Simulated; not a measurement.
**What moves the field gradients of Li₃PO₄?**

Cell of run 1: a COD entry, atoms as given.

```cif
data_Li3PO4
_symmetry_space_group_name_H-M 'Pmn2_1'
_symmetry_Int_Tables_number 31
_cell_length_a 6.1150
_cell_length_b 5.2394
_cell_length_c 4.8554
_cell_angle_alpha 90.000
_cell_angle_beta 90.000
_cell_angle_gamma 90.000
loop_
_atom_site_label
_atom_site_type_symbol
_atom_site_symmetry_multiplicity
_atom_site_Wyckoff_symbol
_atom_site_fract_x
_atom_site_fract_y
_atom_site_fract_z
Li1 Li 4 b 0.2481 0.3277 0.9860
Li5 Li 2 a 0.5000 0.8428 0.9893
P P 2 a 0.0000 0.8243 0.0000
O9 O 4 b 0.2078 0.6868 0.8961
O13 O 2 a 0.0000 0.1052 0.9004
O15 O 2 a 0.5000 0.1814 0.8172
```

One atom of each set is listed.

Relaxed positions (PBE, cell held):

Li1 (0.2471, 0.3269, 0.9910)
Li5 (0.5000, 0.8429, 0.9901)
P (0.0000, 0.8249, 0.9987)
O9 (0.2091, 0.6855, 0.8923)
O13 (0.0000, 0.1069, 0.8965)
O15 (0.5000, 0.1807, 0.8192)

All runs are DFT with the program (plane waves and PAW, scalar-relativistic unless spin–orbit coupling is named, Γ-centred meshes, Fermi–Dirac smearing where given) in this cell.

Run 1: PBE, atoms as given; 420 eV, 4×4×5 k-points, smearing 0.02 eV.
Run 2: PBE, atoms relaxed; 420 eV, 4×4×5 k-points, smearing 0.02 eV.
Run 3: r2SCAN, at the relaxed atoms; 500 eV, 4×4×5 k-points, smearing 0.02 eV.
Run 4: PBE, gradients read without the response of the cores, at the relaxed atoms; 420 eV, 4×4×5 k-points, smearing 0.02 eV.

```
run   P V_zz (η)  O9 V_zz (η)  O13 V_zz (η)  O15 V_zz (η)
  1  0.14 (0.97)  8.40 (0.03)   8.61 (0.12)   8.34 (0.10)
  2  0.11 (0.44)  8.85 (0.02)   8.92 (0.12)   8.85 (0.09)
  3            ?            ?             ?             ?
  4  0.11 (0.70)  9.12 (0.02)   9.19 (0.12)   9.12 (0.09)
```

V_zz in 10²¹ V/m²; 4 of the 6 sets of like atoms are followed.

Question: Estimate the row of run 3.

Answer: P: 0.11 (0.38); O9: 9.06 (0.02); O13: 9.12 (0.12); O15: 9.06 (0.09). It lies nearest to run 4, from whose tensors on these sites it differs by 0.07 at most (largest principal value of the difference, on O13). Taken one at a time, the positions of the atoms (as given or relaxed) move the tensors on these sites by up to 0.51 (largest principal value of the change, on O15), the response of the cores by 0.27 (O13), the functional (r2SCAN with its higher cutoff) by 0.21 (O15). On P V_xx and V_yy change places between runs (or their axes turn by over 50°), so η hides a larger change.

In runs 1, 3 the atoms aren't at the calculated equilibrium (largest force 0.81, 0.57 eV/Å).

Timing: 4 timed runs behind this (inputs of 16 atoms) needed 36 to 97 s of wall time each, on one thread of Arm Neoverse V1. Launch command: `dft run input.yaml --threads 1 --pin off --max-ram 2560MiB --backend cpu --events-out ev --progress --plain --runs-dir out`. The hosts were shared with other jobs. The program was a development build.
